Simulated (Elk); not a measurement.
**TlI with the speed of light scaled**

```
CELL_PARAMETERS angstrom
4.19800 0.00000 0.00000
0.00000 4.19800 0.00000
0.00000 0.00000 4.19800
ATOMIC_POSITIONS crystal
Tl 0.00000 0.00000 0.00000
I 0.50000 0.50000 0.50000
```

The cell is entry 9008795 of the Crystallography Open Database, unrelaxed.

All numbers are PBE results (with spin–orbit coupling) from Elk 11.2.3 (with local patches), with a Γ-centred 8×8×8 k mesh, Fermi–Dirac smearing of 0.054 eV, R·Kmax = 7.5, lmax = 8, sphere radii Tl 3.08, I 2.86 bohr, no spin polarisation. Methods: all-electron APW+lo with Dirac cores.

Elk adds spin–orbit coupling in a second variation, which leaves splittings of heavy p states low (gaps of thallium halides came out 0.2 eV above those of Dirac's equation). The Elk basis is close to the shipped one, so empty levels can be off by a tenth of an eV or more.

The speed of light is multiplied by the factor in the first column at a fixed cell: 100 is the non-relativistic limit, and factors under 1 make relativity stronger than in nature. Core levels are depths below the Fermi level (valence top where gapped).

```json
{"c/c0": "0.8", "gap (eV)": "0.69", "Tl 5s (eV)": "150.8", "Tl 4p splitting (eV)": "212.53", "sphere electrons − Z, Tl": "-1.077"}
{"c/c0": "0.85", "gap (eV)": "0.83", "Tl 5s (eV)": "141.7", "Tl 4p splitting (eV)": "176.04", "sphere electrons − Z, Tl": "-1.117"}
{"c/c0": "1", "gap (eV)": "0.97", "Tl 5s (eV)": "125.8", "Tl 4p splitting (eV)": "111.69", "sphere electrons − Z, Tl": "-1.201"}
{"c/c0": "100", "gap (eV)": "0.00", "Tl 5s (eV)": "99.5", "Tl 4p splitting (eV)": "0.01", "sphere electrons − Z, Tl": "?"}
```

(1) Give the missing entry: row "100", column "sphere electrons − Z, Tl".

(2) One more run gave gap (eV) = 0.60, Tl 5s (eV) = 113.2, Tl 4p splitting (eV) = 58.51, sphere electrons − Z, Tl = -1.290. By which factor was the speed of light scaled?

(3) How does the Tl 4p splitting scale with c?

## Answers

(1) -1.414.

(2) 1.3. The s level of the table deepens steadily as c falls, which places it among the rows.

(3) From c/c0 = 0.8 to 1 it falls from 212.53 to 111.69 eV, a power of c^-2.88. First-order theory gives c^−2; the excess comes from higher orders in (Z/c)², which pull the p1/2 state in.

Cost: 5 timed runs behind this (inputs of 2 atoms) took 68 to 78 s of wall time each (median 72 s), on one thread of Arm Neoverse V1. Launch command: `OMP_NUM_THREADS=1 elk`. The hosts were shared with other jobs, which can slow a run.
